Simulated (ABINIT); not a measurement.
ZrRu:

```
Ru Zr
1.0
     3.25300    0.00000    0.00000
     0.00000    3.25300    0.00000
     0.00000    0.00000    3.25300
Ru Zr
1 1
Direct
  0.00000 0.00000 0.00000
  0.50000 0.50000 0.50000
```

- Program: ABINIT 10.8.3 (patched build)
- Task: relaxation of cell and atoms
- Functional: WC
- Potentials or basis: PseudoDojo NC SR PBEsol v0.4 stringent
- Cutoff: 1034 eV
- k mesh: 6 × 6 × 6
- Occupations: fermi-dirac, width 0.05 eV
- Spin: no spin polarisation

At the start: pressure -2.7 GPa; volume 17.21 Å³/atom.

Where does the relaxation end?

Over 4 steps the energy falls by 2.1 meV/atom and the volume is 16.97 Å³/atom (-1.4 %); space group Pm-3m (No. 221, to 0.05 Å).

Step by step:
```csv
step,energy change (eV),largest force (eV/Å),pressure (GPa),volume (Å³)
1,0.0000,0.0000,-2.70,34.42
2,-0.0035,0.0000,-1.20,34.14
3,-0.0043,0.0000,0.09,33.92
4,-0.0043,0.0000,0.00,33.93
```

Final structure:
```yaml
crystal:
  lattice:
    - [3.23744, 0.00000, 0.00000]
    - [0.00000, 3.23744, 0.00000]
    - [0.00000, 0.00000, 3.23744]
  atoms:
    - { symbol: Ru, position: [0.00000, 0.00000, 0.00000] }
    - { symbol: Zr, position: [0.50000, 0.50000, 0.50000] }
```

Caveat: the potentials were made for another functional, which shifts forces and pressure.

Time and hardware: the WC cell relaxation behind this (2 atoms in its input) needed 1.7 min on one thread of Arm Neoverse V2. Launch command: `abinit run.abi > log 2>&1`. The host was shared, so the time is rough.
